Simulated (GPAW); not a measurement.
Ru:

```xyz
2
Lattice="2.7058 0.0000 0.0000 -1.3529 2.3433 0.0000 0.0000 0.0000 4.2819" Properties=species:S:1:pos:R:3 pbc="T T T"
Ru    1.3529    0.7811    3.2114
Ru    0.0000    1.5622    1.0705
```

* Program: GPAW 26.7.0
* Task: relaxation of cell and atoms
* Functional: PBEsol
* Dispersion: D3(BJ)+ATM
* Potentials or basis: PAW data sets generated in the run's folder for this functional
* Cutoff: 600 eV
* Basis: pw
* k mesh: 8 × 8 × 5
* Occupations: fermi-dirac, width 0.05 eV
* Spin: no spin polarisation

At the start: pressure -12.8 GPa; volume 13.57 Å³/atom.

Problem. Where does the relaxation end?

Solution. Over 4 steps the energy falls by 20.4 meV/atom and the volume is 13.06 Å³/atom (-3.8 %); space group P6_3/mmc (No. 194, to 0.05 Å).

The path:
```tsv
step	energy change (eV)	largest force (eV/Å)	pressure (GPa)	volume (Å³)
1	0.0000	0.0000	-12.80	27.15
2	-0.0346	0.0000	-5.40	26.53
3	-0.0407	0.0000	0.31	26.10
4	-0.0407	0.0000	-0.01	26.12
```

Final structure:
```yaml
crystal:
  lattice:
    - [2.67201, 0.00000, 0.00000]
    - [-1.33601, 2.31403, 0.00000]
    - [0.00000, 0.00000, 4.22438]
  atoms:
    - { symbol: Ru, position: [0.66667, 0.33333, 0.75000] }
    - { symbol: Ru, position: [0.33333, 0.66667, 0.25000] }
```

Caveat: the real-space grid changes only in steps as the cell moves; pairwise dispersion overbinds metals, which lowers pressure and volume.

Timing: the GPAW run behind this (2 atoms in its input) took 35 s (wall time) on one thread of Intel Xeon 6975P-C (Granite Rapids). The host was shared, so the time is rough.
